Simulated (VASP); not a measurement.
Crystal: Na2Te.

```
CELL_PARAMETERS angstrom
0.00000 3.63298 3.63298
3.63298 0.00000 3.63298
3.63298 3.63298 0.00000
ATOMIC_POSITIONS crystal
Na 0.25000 0.25000 0.25000
Na 0.75000 0.75000 0.75000
Te 0.00000 0.00000 0.00000
```

The cell comes from a database or a generator and needn't be the stable form of this composition.

```yaml
Program: VASP 6.6.1
Task: relaxation of cell and atoms
Functional: PBE
Dispersion: D3(BJ)
Potentials_or_basis: VASP PAW PBE potentials, release 64 (Na_pv, Te)
Cutoff: 600 eV
k_mesh: 6 × 6 × 6
Occupations: gaussian, width 0.02 eV
Spin: no spin polarisation
```

At the start: pressure -0.7 GPa; volume 31.97 Å³/atom.

Question: How do energy, volume and symmetry change on relaxing?

Answer: Over 3 steps the energy falls by 2.7 meV/atom and the volume is 30.78 Å³/atom (-3.7 %); space group Fm-3m (No. 225, to 0.05 Å).

Step by step:
| step | energy change (eV) | largest force (eV/Å) | pressure (GPa) | volume (Å³) |
| --- | --- | --- | --- | --- |
| 1 | 0.0000 | 0.0000 | -0.73 | 95.90 |
| 2 | -0.0066 | 0.0000 | -0.32 | 93.88 |
| 3 | -0.0080 | 0.0000 | 0.04 | 92.34 |

Final structure:
```yaml
crystal:
  lattice:
    - [0.00000, 3.58741, 3.58741]
    - [3.58741, 0.00000, 3.58741]
    - [3.58741, 3.58741, 0.00000]
  atoms:
    - { symbol: Na, position: [0.25000, 0.25000, 0.25000] }
    - { symbol: Na, position: [0.75000, 0.75000, 0.75000] }
    - { symbol: Te, position: [0.00000, 0.00000, 0.00000] }
```

Run time: the PBE+D3(BJ) cell relaxation behind this (3 atoms in its input) took 66 s of wall time on one MPI rank of Intel Xeon Platinum 8259CL (Skylake/Cascade Lake). Command: `mpirun -np 1 vasp_std > vasp.out`. The host was shared with other jobs, which can slow a run.
